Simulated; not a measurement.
LuPt3 under changes of volume

One of the cells (16.326 Å³/atom); the others are scaled copies at fixed shape and fractional positions:

```
Pt Lu
1.0
     4.02700    0.00000    0.00000
     0.00000    4.02700    0.00000
     0.00000    0.00000    4.02700
Pt Lu
3 1
Cartesian
  2.0135 2.0135 0.0000
  2.0135 0.0000 2.0135
  0.0000 2.0135 2.0135
  0.0000 0.0000 0.0000
```

```yaml
Program: an electronic-structure code
Functional: PBE
Potentials_or_basis: built-in PAW
Cutoff: "420 eV (not typed: the program's choice for these potentials)"
k_mesh: 7 × 7 × 7
Occupations: fermi-dirac, width 0.05 eV
Spin: no spin polarisation
```

| volume (Å³/atom) | energy over the lowest point (meV/atom) | pressure (GPa) |
| --- | --- | --- |
| 15.347 | 114.84 | 24.6 |
| 15.673 | 71.18 | 18.6 |
| 16.000 | 39.09 | 13.2 |
| 16.326 | 17.28 | 8.5 |
| 16.653 | ? | ? |
| 16.979 | 0.00 | 0.5 |
| 17.306 | 2.66 | -2.8 |

Problem. What does the run at 16.653 Å³/atom give?

Solution. Energy over the lowest point 4.59 meV/atom; pressure 4.3 GPa.

Worked out: A Birch-Murnaghan fit of order 3 (a polynomial in V^(-2/3)) to the other rows has its minimum at 17.02 Å³/atom with B0 = V·E''(V) = 182 GPa and B' = 5.2. It gives 4.58 meV/atom at 16.653 Å³/atom, against the run's 4.59, and -dE/dV = 4.2 GPa, against 4.3.

Energies are extrapolated to zero smearing.

Run times: 7 timed runs behind this (PBE single point; inputs of 4 atoms) needed 2.4 to 3.5 s of wall time each (median 2.9 s), on 2 threads of Intel Xeon at 2.7 GHz. Launch command: `dft run input.yaml --threads 2 --pin off --max-ram 5120MiB --backend cpu --events-out ev --progress --plain --runs-dir out`. The hosts were shared with other jobs. The program was a development build.
